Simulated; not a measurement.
# MnPt3 (Pm-3m): further runs, part 2 of 2

Earlier steps stand in the parts before.

## Step 4: Projected density of states, r2SCAN, collinear spin, ferromagnetic start

input.yaml reads:

```yaml
crystal:
  lattice:
    - [3.9, 0.0, 0.0]
    - [0.0, 3.9, 0.0]
    - [0.0, 0.0, 3.9]
  atoms:
    - { symbol: Pt, position: [0.5, 0.5, 0.0] }
    - { symbol: Pt, position: [0.5, 0.0, 0.5] }
    - { symbol: Pt, position: [0.0, 0.5, 0.5] }
    - { symbol: Mn, position: [0.0, 0.0, 0.0], spin: 4.0 }
hamiltonian:
  xc: r2scan
  pseudopotentials: { kind: paw }
magnetization:
  spin_polarized: true
kpoints:
  mp_grid: { grid: [4, 4, 4] }
scf:
  occupations: { method: fermi_dirac, width: 0.05 }
  n_extra_bands: 10
output:
  forces: true
  stress: true
  eigenvalues: true
  dos: { projected: true, de: 0.05, nscf_kmesh: { grid: [6, 6, 6] } }
```

Potentials or basis: built-in PAW.

Command:

```
$ dft run input.yaml --threads 2 --pin off --max-ram 5632MiB --backend cpu --events-out ev --progress --plain --runs-dir out
```

What it wrote:

```text
Warning: RAYON_NUM_THREADS=2 ignored (pool sized by the plan → 2); use --threads N
scf.n_extra_bands = 10 over 35 filled bands (N_el = 69.0): the run solves 45 bands
Engine: dft, x86_64-unknown-linux-gnu
Pseudopotentials: kind: paw
Pseudopotential: Pt, paw, valence charge 18, recommended cutoff 500 eV (meta_gga), Pt.paw
Pseudopotential: Mn, paw, valence charge 15, recommended cutoff 500 eV (meta_gga), Mn.paw
Functional definition: r2SCAN
  parameter k0 = 0.174
  parameter k1 = 0.065
  parameter a1 = 4.9479
  exchange = r2scan_x(k0 = k0, k1 = k1, a1 = a1)
  correlation = r2scan_c
Crystal: 4 atoms, lattice volume = 59.319 Å³
Basis set: ecut = 500 eV, 1503 PW (Γ), exchange–correlation on 120×120×120 points (64 copies of the dense FFT grid, shifted against one another)
Bands: 45, of which v1, the nominal top of the filled ones, is band 35 counted from 1 (34 counted from 0)
Symmetry: 48 space group operations
Space group: Pm-3m (ITA 221), of the structure as read, at distance tolerance 3.9e-5 Å
Magnetic group: BNS 221.92 (UNI 1594), of the structure as read, at distance tolerance 3.9e-5 Å
k-points: 10 of 64
Non-local potential: Pt, projectors of the file, l = 0: 3, l = 1: 2, l = 2: 2, l = 3: 1
Non-local potential: Mn, projectors of the file, l = 0: 3, l = 1: 2, l = 2: 3, l = 3: 1
PAW form: soft (Blöchl's): semilocal exchange-correlation on the pseudo side does not see the compensation charge
PAW frozen core: Pt, regenerated for the run's functional (the file was generated under x = pbe(κ = 0.804, μ = 0.2195149727645171), c = pbe(β = 0.06672455060314922))
PAW frozen core: Mn, regenerated for the run's functional (the file was generated under x = pbe(κ = 0.804, μ = 0.2195149727645171), c = pbe(β = 0.06672455060314922))
PAW one-centre angular grid: Pt, 590 points (default); XC on 160 Gauss nodes
PAW one-centre angular grid: Mn, 590 points (default); XC on 160 Gauss nodes
Initial density: superposition of atomic densities (chi_scale 0.1, normalization cell, long waves kept (reshape's long-wave potential 0.00 eV rms))
Starting moments: Σ|m| = 4 μB on 1 of 4 sites
Initial wavefunctions: pseudopotential atomic-orbital guess
Functional: x = r2scan, c = r2scan; τ floored in thin density (d = 2e-4 eV/Å³)
SCF iter   1: F=—  HF=-41518.291062 eV  |F-HF|=—  |Δ(HF+E_count)|=         —  Δρ=8.56e-2 (↑8.56e-2 ↓7.89e-2)  dr2=2.06e1  dr2_τ=1.64e-1  dr2_m=2.99e-1  M=4.482 μB ∫|m|=4.564 μB  β_m=1.00  ethr=3.10e-3  ⟨swp⟩=5.7  Hψ=3028  notcnv=0  defer=1
Mixer restart at iter 1: flushing history
[... 13 lines left out ...]
SCF iter  11: F=—  HF=-41516.436469 eV  |F-HF|=—  |Δ(HF+E_count)|=   1.38e-4  Δρ=1.19e-4 (↑1.18e-4 ↓1.19e-4)  dr2=2.44e-5  dr2_τ=3.32e-7  dr2_m=4.20e-7  M=4.995 μB ∫|m|=5.214 μB  β_m=1.00  ethr=1.57e-7  ⟨swp⟩=2.0  Hψ=1592  notcnv=0  defer=65  κ⁻¹=1.9e-3(r=5)
SCF iter  12: F=—  HF=-41516.436481 eV  |F-HF|=—  |Δ(HF+E_count)|=   1.17e-5  Δρ=9.70e-5 (↑9.70e-5 ↓5.43e-5)  dr2=9.09e-6  dr2_τ=1.85e-7  dr2_m=7.05e-7  M=4.996 μB ∫|m|=5.215 μB  β_m=1.00  ethr=3.54e-8  ⟨swp⟩=2.0  Hψ=1504  notcnv=0  defer=65  κ⁻¹=3.4e-4(r=6)
SCF iter  13: F=—  HF=-41516.436503 eV  |F-HF|=—  |Δ(HF+E_count)|=   2.16e-5  Δρ=3.32e-5 (↑2.73e-5 ↓3.32e-5)  dr2=1.14e-6  dr2_τ=2.53e-8  dr2_m=1.28e-7  M=4.994 μB ∫|m|=5.214 μB  β_m=1.00  ethr=1.32e-8  ⟨swp⟩=2.0  Hψ=1405  notcnv=0  defer=65  κ⁻¹=1.0e-4(r=7)
SCF iter  14: F=—  HF=-41516.436505 eV  |F-HF|=—  |Δ(HF+E_count)|=   2.51e-6  Δρ=2.06e-5 (↑1.73e-5 ↓2.06e-5)  dr2=5.83e-7  dr2_τ=6.95e-9  dr2_m=1.68e-8  M=4.994 μB ∫|m|=5.213 μB  β_m=1.00  ethr=1.66e-9  ⟨swp⟩=2.0  Hψ=1498  notcnv=0  defer=65  κ⁻¹=3.6e-5(r=8)
SCF iter  15: F=—  HF=-41516.436507 eV  |F-HF|=—  |Δ(HF+E_count)|=   1.45e-6  Δρ=1.06e-5 (↑1.06e-5 ↓9.30e-6)  dr2=1.20e-7  dr2_τ=2.76e-9  dr2_m=1.41e-8  M=4.994 μB ∫|m|=5.213 μB  β_m=1.00  ethr=8.45e-10  ⟨swp⟩=2.0  Hψ=1516  notcnv=0  defer=65  κ⁻¹=6.8e-6(r=8)
SCF iter  16: F=—  HF=-41516.436507 eV  |F-HF|=—  |Δ(HF+E_count)|=   3.97e-7  Δρ=5.99e-6 (↑5.99e-6 ↓5.24e-6)  dr2=3.27e-8  dr2_τ=1.02e-9  dr2_m=2.86e-9  M=4.994 μB ∫|m|=5.213 μB  β_m=1.00  ethr=1.73e-10  ⟨swp⟩=2.0  Hψ=1525  notcnv=0  defer=65  κ⁻¹=2.0e-6(r=8)
SCF iter  17: F=-41516.436507 eV  HF=-41516.436507 eV  |F-HF|=2.06e-8  |Δ(HF+E_count)|=   3.08e-8  Δρ=2.99e-6 (↑2.99e-6 ↓2.84e-6)  dr2=5.96e-9  dr2_τ=3.55e-10  dr2_m=1.94e-9  M=4.994 μB ∫|m|=5.213 μB  ethr=4.74e-11  ⟨swp⟩=8.6  Hψ=3555  notcnv=0
SCF 1 converged in 17 iterations: F = -41516.436507 eV  dr2 = 5.96e-9
this state was not tested for a lower state beside it, because the mixer in use, unlike msr1, does not test its closes by its own steps (another_mixer; see scf.mixing.algorithm and scf.lower_state_search)
NSCF: frozen V_eff on 20 k-points
SCF converged after 17 iterations
Magnetization: 4.9942 μB (36.9971 up, 32.0029 down)
Absolute magnetization: 5.2149 μB (∫|ρ↑−ρ↓|, with the PAW one-centre terms)
Spin contamination: 0.1260 ħ² per cell (⟨S²⟩ above its minimum at these occupations)
Per-site moments (μB) at R_I (Å): [(0.28028950425202404, 1.1375580342338585), (0.2802895042520233, 1.1375580342338585), (0.2802895042520234, 1.1375580342338585), (4.136607476335649, 1.1375580342338585)]
Free energy (F): -41516.436507 eV
Harris-Foulkes:  -41516.436507 eV  (|F-HF|=2.06e-8)
Internal energy: -41516.419562 eV  (E = F + TS)
E sigma→0 (E₀):  -41516.428034 eV
Entropy (-TS):   -0.016945 eV (-4.236 meV/atom)
Fermi energy:    21.093107 eV
--- Per-component energies (eV) ---
  E_band       = -703.527410
  E_kinetic    = 2216.270306
  E_local      = -6277.321728  (includes V_loc(G=0)·N_el)
  E_nonlocal   = 855.317512
  E_hartree    = 2408.695939
  E_xc         = -860.803131
  E_vxc        = -1175.661874  (∫ρ·V_xc dr)
  E_paw        = -29755.046780  (= ΣΔE_a)
  E_vpaw       = -1215.745703  (= ΣTr[D̂ρ^β])
  E_aug_tail   = 0.000482  (compensation charges beyond the density's cutoff)
  E_vtau       = 76.218550  (kinetic-family band-sum trace: ∫τ·v_τ [+ j·A + Jᵃ·Aᵃ] dr)
  E_ewald      = -10102.554636
  E_core_change = -0.977526  (= ΣΔE_core)
  E_smearing   = -0.016945  (= −TS)
  E_closure    = 0.000000  (closes the sum)
  Σ components = -41516.436507   (vs F -41516.436507, Δ=0.00e0)
--- Forces (eV/Å), atoms counted from 1 ---
  atom   1  Pt     0.00000000     0.00000000    -0.00000000
  atom   2  Pt    -0.00000000    -0.00000000    -0.00000000
  atom   3  Pt     0.00000000    -0.00000000    -0.00000000
  atom   4  Mn    -0.00000000    -0.00000000    -0.00000000
  max |Σ_I F_I| component: 8.07e-29 eV/Å
--- Stress (GPa, compression-positive) ---
        2.464899      -0.000000       0.000000
       -0.000000       2.464899       0.000000
        0.000000       0.000000       2.464899
  P = ⅓ Tr σ = 2.4649 GPa (24.649 kbar)
--- Band table (eV; the first three rows and the last of 20) ---
  k-point 0 ↑: bands = ["-79.3285", "-79.2874", "-79.2874", "-63.5672", "-33.1666", "-33.1666", "-33.1666", "-32.8919", "-32.8919", "-32.8919", "-32.7978", "-32.7978", "-32.7978", "-31.0366", "-31.0366", "-31.0366", "11.2001", "14.0288", "14.5590", "14.5590", "14.7544", "14.7544", "14.7544", "17.5444", "17.5444", "17.5444", "19.2031", "19.2031", "20.5657", "20.5657", "20.6200", "20.6200", "20.6200", "21.2808", "21.7533", "21.7533", "21.7533", "23.1543", "23.1543", "23.1543", "29.9925", "29.9925", "31.8079", "32.8286", "32.8286"]
  k-point 1 ↑: bands = ["-79.3232", "-79.2926", "-79.2873", "-63.5672", "-33.1384", "-33.1384", "-33.1157", "-32.9021", "-32.9021", "-32.8938", "-32.8506", "-32.8150", "-32.8150", "-31.0418", "-31.0387", "-31.0387", "12.0189", "14.5107", "14.7968", "15.0553", "15.1692", "15.2496", "15.2496", "17.1127", "17.8993", "17.8993", "18.8002", "18.9591", "18.9591", "19.3330", "19.8026", "20.2401", "20.3894", "20.3894", "20.3926", "20.6016", "20.6914", "21.7551", "25.8752", "25.8752", "29.6106", "29.7609", "32.2636", "32.2636", "32.6954"]
  k-point 2 ↑: bands = ["-79.3147", "-79.3011", "-79.2873", "-63.5672", "-33.1023", "-33.1023", "-33.0172", "-32.9510", "-32.9234", "-32.9234", "-32.8958", "-32.8289", "-32.8289", "-31.0470", "-31.0409", "-31.0409", "13.5865", "14.4427", "15.3292", "15.5785", "16.0674", "16.4610", "16.4712", "16.4712", "16.9642", "16.9642", "18.1452", "18.2681", "18.8327", "18.8327", "18.9455", "19.0523", "19.0523", "19.2216", "19.5948", "20.3399", "20.5865", "21.7569", "29.1181", "29.1181", "29.1614", "29.2305", "29.6925", "29.6925", "32.0229"]
  k-point 9 ↓: bands = ["-79.0751", "-79.0751", "-79.0751", "-57.7710", "-33.0158", "-32.8145", "-32.8145", "-32.8145", "-32.5479", "-32.5479", "-32.4939", "-32.4939", "-32.4939", "-25.2744", "-25.2744", "-25.2744", "14.4470", "14.4470", "14.4470", "14.5327", "17.4461", "17.4461", "17.4461", "18.4212", "18.4212", "18.4212", "19.2555", "19.2555", "20.9541", "20.9541", "20.9541", "21.0153", "21.6872", "21.6872", "21.6872", "23.9361", "23.9361", "23.9361", "24.5037", "24.5037", "27.8308", "27.8308", "27.8308", "30.5525", "36.8504"]
```

Wall time 21 s (2 threads of Intel Xeon at 2.50GHz (Skylake/Cascade Lake), shared host); peak memory 0.52 GiB.

Results:

| Item | Value |
| --- | --- |
| Free energy | -41516.4365 eV |
| Pressure | 2.5 GPa |
| Band gap on the k mesh | none (metal or under the smearing width) |
| Net moment | 4.99 μB per cell |
| Absolute moment | 5.21 μB per cell |
| Site moments | Pt +0.28; Mn +4.14 μB |
| Density of states at the Fermi level | 3.04 states/eV per cell |

States per cell in windows of 1 eV (zero at the Fermi level; states under -8 eV left out):
| from (eV) | up | down | Pt 5d up | Pt 5d down | Mn 3d up | Mn 3d down | Pt 6s up | Pt 6s down |
| --- | --- | --- | --- | --- | --- | --- | --- | --- |
| -8.0 | 0.51 | 0.42 | 0.14 | 0.09 | 0.02 | 0.00 | 0.31 | 0.29 |
| -7.0 | 2.01 | 1.09 | 1.32 | 0.66 | 0.20 | 0.02 | 0.36 | 0.31 |
| -6.0 | 2.61 | 2.86 | 2.10 | 2.42 | 0.33 | 0.09 | 0.12 | 0.25 |
| -5.0 | 2.73 | 2.14 | 2.08 | 1.96 | 0.49 | 0.06 | 0.09 | 0.08 |
| -4.0 | 3.78 | 2.69 | 2.32 | 2.39 | 1.22 | 0.07 | 0.12 | 0.13 |
| -3.0 | 3.35 | 2.67 | 1.75 | 2.34 | 1.40 | 0.14 | 0.08 | 0.12 |
| -2.0 | 2.88 | 2.55 | 2.12 | 2.23 | 0.65 | 0.12 | 0.06 | 0.09 |
| -1.0 | 2.53 | 1.44 | 1.86 | 0.95 | 0.54 | 0.17 | 0.07 | 0.07 |
| 0.0 | 1.05 | 0.86 | 0.65 | 0.73 | 0.09 | 0.05 | 0.14 | 0.03 |
| 1.0 | 0.33 | 0.44 | 0.11 | 0.12 | 0.02 | 0.21 | 0.06 | 0.03 |
| 2.0 | 0.54 | 3.72 | 0.16 | 0.70 | 0.01 | 2.52 | 0.18 | 0.26 |
| 3.0 | 0.52 | 0.95 | 0.10 | 0.10 | 0.01 | 0.72 | 0.16 | 0.04 |
| 4.0 | 0.49 | 0.83 | 0.06 | 0.07 | 0.01 | 0.39 | 0.13 | 0.12 |
| 5.0 | 0.34 | 0.66 | 0.03 | 0.05 | 0.00 | 0.17 | 0.11 | 0.14 |
| 6.0 | 0.55 | 0.39 | 0.04 | 0.02 | 0.01 | 0.05 | 0.20 | 0.11 |
| 7.0 | 0.63 | 0.63 | 0.03 | 0.03 | 0.00 | 0.06 | 0.17 | 0.20 |

Caveat: the k mesh is coarse (spacing up to 0.40 Å⁻¹), so the values aren't converged; the magnetic or orbital state may not be the lowest; the PAW data sets come from PBE, with cores solved anew for the run's functional, which leaves a small shift of forces and pressure. The run has no spin-orbit coupling, so splittings on Pt are missing.

## Step 5: The runs side by side

| level | cutoff (eV) | gap on the mesh (eV) | pressure (GPa) | moment (μB) |
| --- | --- | --- | --- | --- |
| LDA | 420 | none | -11.6 | 4.27 |
| PBEsol | 420 | none | -5.7 | 4.36 |
| r2SCAN | 500 | none | 2.5 | 4.99 |

Alike in all rows: task projected density of states; potentials or basis built-in PAW; spin collinear, ferromagnetic start; cell as given; k mesh 4 × 4 × 4; smearing fermi-dirac 0.05 eV; the mesh is coarse, so values aren't converged.

Caveats: all runs use coarse meshes; the PAW data sets come from PBE, with cores solved anew for the run's functional, which leaves a small shift of forces and pressure; the magnetic or orbital state may not be the lowest (some runs).

Absolute energies hang on the potentials; compare differences alone.
